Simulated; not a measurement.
A run of the program is set up as follows.

input.yaml

```yaml
crystal:
  lattice:
    - [4.0763099881, 0.0, 0.0]
    - [-2.0381549941, 3.5301880034, 0.0]
    - [0.0, 0.0, 7.351467]
  atoms:
    - { symbol: Sr, position: [0.0, 0.0, 0.0] }
    - { symbol: As, position: [0.3333333333, 0.6666666667, 0.282043] }
    - { symbol: As, position: [0.6666666667, 0.3333333333, 0.717957] }
    - { symbol: Mn, position: [0.3333333333, 0.6666666667, 0.612317], spin: 2.0 }
    - { symbol: Mn, position: [0.6666666667, 0.3333333333, 0.387683], spin: 2.0 }
hamiltonian:
  xc: pbesol
  pseudopotentials: { kind: paw }
magnetization:
  spin_polarized: true
  initial_magnetization: 4.0
  spin_locking: { lock_magnetization: hard }
kpoints:
  mp_grid: { grid: [6, 6, 3] }
scf:
  occupations: { method: fermi_dirac, width: 0.05 }
  lower_state_search: "off"
output:
  forces: true
  stress: true
  eigenvalues: true
```

Potentials or basis: built-in PAW.

Launch:

```console
$ dft run input.yaml --threads 2 --pin off --max-ram 5632MiB --backend cpu --events-out ev --progress --plain --runs-dir out
```

Problem. Predict the largest force.

Solution. 0.788 eV/Å.

Problem. Estimate the pressure.

Solution. -8.0 GPa.

Forces in eV/Å, atoms in the order of the input:
```
Sr   0.000  0.000  0.000
As   0.000  0.000  0.788
As   0.000  0.000 -0.788
Mn   0.000  0.000 -0.482
Mn   0.000  0.000  0.482
```

Caveat: the total moment is fixed, so each spin has its own Fermi level; only a ferromagnetic start was run, and an antiferromagnetic order may lie lower in energy; the PAW data sets come from PBE, with cores solved anew for the run's functional, which leaves a small shift of forces and pressure; the thresholds are loose for stress.
